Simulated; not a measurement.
# ZnS with Sn replacing Zn: Gradients around a point defect

Defect: Sn replacing Zn, neutral cell, 32 atoms; a supercell of ZnS (wurtzite type, P6_3mc) built from a COD entry, with the ions relaxed around the defect (PBE).

```
CELL_PARAMETERS angstrom
7.62200 0.00000 0.00000
-3.81100 6.60085 0.00000
0.00000 0.00000 12.46800
ATOMIC_POSITIONS crystal
Sn 0.16667 0.33333 0.02356
Zn 0.16667 0.33333 0.48874
Zn 0.16987 0.83493 0.99927
Zn 0.16111 0.83056 0.50414
Zn 0.66507 0.33013 0.99927
Zn 0.66944 0.33889 0.50414
Zn 0.66507 0.83493 0.99927
Zn 0.66944 0.83056 0.50414
Zn 0.34007 0.15993 0.25959
Zn 0.33313 0.16687 0.74105
Zn 0.34007 0.68015 0.25959
Zn 0.33313 0.66627 0.74105
Zn 0.81985 0.15993 0.25959
Zn 0.83373 0.16687 0.74105
Zn 0.83333 0.66667 0.24891
Zn 0.83333 0.66667 0.75577
S 0.16667 0.33333 0.24716
S 0.16667 0.33333 0.68141
S 0.16840 0.83420 0.18685
S 0.16057 0.83029 0.68880
S 0.66580 0.33160 0.18685
S 0.66971 0.33943 0.68880
S 0.66580 0.83420 0.18685
S 0.66971 0.83029 0.68880
S 0.33853 0.16147 0.44598
S 0.34336 0.15664 0.92652
S 0.33853 0.67706 0.44598
S 0.34336 0.68672 0.92652
S 0.82294 0.16147 0.44598
S 0.81328 0.15664 0.92652
S 0.83333 0.66667 0.43550
S 0.83333 0.66667 0.94230
```

Atom numbers follow the list; atoms alike are taken as one site, whose name carries the number of the first.

The defect sits at fractional position (0.1667, 0.3333, 0.0236).

The numbers come from a DFT calculation (PBE, plane waves and PAW, scalar-relativistic, 420 eV cutoff, Γ-centred 3×3×2 k-points, Fermi–Dirac smearing 0.01 eV).

C_Q = eQV_zz/h, which is 24.18 MHz for Q = 1 b and V_zz = 10²¹ V/m²; η = (V_xx − V_yy)/V_zz.

Moments used: Q(33S) = -69.40 mb; Q(67Zn) = 122.0 mb. A dash for C_Q marks nuclei without such a moment.

The last gradient column comes from a run on the pure host: its own cell of 4 atoms at the same lattice, PBE, 10×10×6 k-points, ions relaxed with PBE. Small differences can come from the two k-meshes.

Problem. List the sites by distance from the defect with their parameters.

Solution. The run is not spin-polarised.

| site | atoms alike | distance (Å) | to the next image (Å) | V_zz (10²¹ V/m²) | η | C_Q (MHz) | V_zz (η) in the pure host |
| --- | --- | --- | --- | --- | --- | --- | --- |
| Sn | 1 | 0.00 | 7.62 | -5.81 | 0.00 | – | Zn 0.022 (0.00) |
| S26 | 3 | 2.63 | 5.85 | -2.26 | 0.08 | 3.79 | 0.19 (0.00) |
| S17 | 1 | 2.79 | 8.12 | -8.97 | 0.00 | 15.0 | 0.19 (0.00) |
| Zn9 | 3 | 3.73 | 6.46 | -1.84 | 0.03 | -5.43 | 0.022 (0.00) |
| Zn3 | 3 | 3.82 | 3.82 | -1.23 | 0.37 | -3.64 | 0.022 (0.00) |
| Zn10 | 3 | 4.15 | 6.81 | 1.70 | 0.20 | 5.02 | 0.022 (0.00) |
| S31 | 1 | 6.76 | 6.76 | 0.79 | 0.00 | -1.32 | 0.19 (0.00) |
| Zn4 | 3 | 7.10 | 7.10 | -0.30 | 0.55 | -0.892 | 0.022 (0.00) |

The nearest sites are listed, then the nearest (where missing) and the farthest of each element: 8 of 16 sites, with |V_zz| up to 2.02 on the others.

Against the pure host, among the host's own atoms, the gradient tensor moves most on S17 at 2.79 Å, by 9.16 along its most changed direction (V_zz from 0.19 to -8.97); on Zn4, the farthest listed (7.10 Å), it moves by 0.32. On S26 the largest value lies along another axis than in the host, so the two V_zz can't be compared directly. On S17 the defect's part outweighs the host's, and V_zz turns sign along the same axis.

The impurity has 4 S at 2.63–2.79 Å. Its isomer shift, from the density at the nucleus and a line fitted to measured compounds (rms miss 0.12 mm/s), is 3.87 mm/s against SnO₂, with ΔE_Q = 0.48 mm/s.

The defect repeats with the cell of 32 atoms, so it feels its images. Zn3, S31 and Zn4 lie about as near to a second image as to the first, so V_zz and η there (zeros too) aren't those beside a lone defect. The relaxation keeps the site symmetry 3m of the start, so the impurity can move only along its axis; a start off the site could end lower. Without spin–orbit coupling (the program notes it for Sn) the gradients can shift by some per cent, and by up to a factor of two as the program warns.

Time and hardware: of two timed runs behind this (inputs of 4 to 32 atoms), the shorter took 52 s of wall time and the longer 10 min, on one thread of Arm Neoverse N1 or Arm Neoverse V1. Launch command: `dft run input.yaml --threads 1 --pin off --max-ram 3072MiB --backend cpu --events-out ev --progress --plain --runs-dir out`. The machines were shared with other jobs. The program was a development build.
